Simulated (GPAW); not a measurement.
The system is Ir.

```
CELL_PARAMETERS angstrom
0.00000 1.91560 1.91560
1.91560 0.00000 1.91560
1.91560 1.91560 0.00000
ATOMIC_POSITIONS crystal
Ir 0.00000 0.00000 0.00000
```

```yaml
Program: GPAW 26.7.0
Task: relaxation of cell and atoms
Functional: PBEsol
Dispersion: D3(BJ)
Potentials_or_basis: PAW data sets generated in the run's folder for this functional
Cutoff: 600 eV
Basis: pw
k_mesh: 12 × 12 × 12
Occupations: fermi-dirac, width 0.05 eV
Spin: no spin polarisation
```

At the start: pressure -10.2 GPa; volume 14.06 Å³/atom.

Problem. How do energy, volume and symmetry change on relaxing?

Solution. Over 3 steps the energy falls by 11.7 meV/atom and the volume is 13.70 Å³/atom (-2.6 %); space group Fm-3m (No. 225, to 0.05 Å).

Step by step:
| step | energy change (eV) | largest force (eV/Å) | pressure (GPa) | volume (Å³) |
| --- | --- | --- | --- | --- |
| 1 | 0.0000 | 0.0000 | -10.23 | 14.06 |
| 2 | -0.0090 | 0.0000 | 5.15 | 13.53 |
| 3 | -0.0117 | 0.0000 | -0.20 | 13.70 |

Final structure:
```cif
data_structure
_symmetry_space_group_name_H-M 'P 1'
_symmetry_Int_Tables_number 1
_cell_length_a 2.6858
_cell_length_b 2.6858
_cell_length_c 2.6858
_cell_angle_alpha 60.000
_cell_angle_beta 60.000
_cell_angle_gamma 60.000
_cell_volume 13.70
loop_
_atom_site_label
_atom_site_type_symbol
_atom_site_fract_x
_atom_site_fract_y
_atom_site_fract_z
_atom_site_occupancy
Ir1 Ir 0.00000 0.00000 0.00000 1
```

Caveat: the real-space grid changes only in steps as the cell moves; pairwise dispersion overbinds metals, which lowers pressure and volume.

Time and hardware: the PBEsol+D3(BJ) cell relaxation behind this needed 30 s (wall time) on one thread of Arm Neoverse V1. The host was shared with other jobs, which can slow a run.
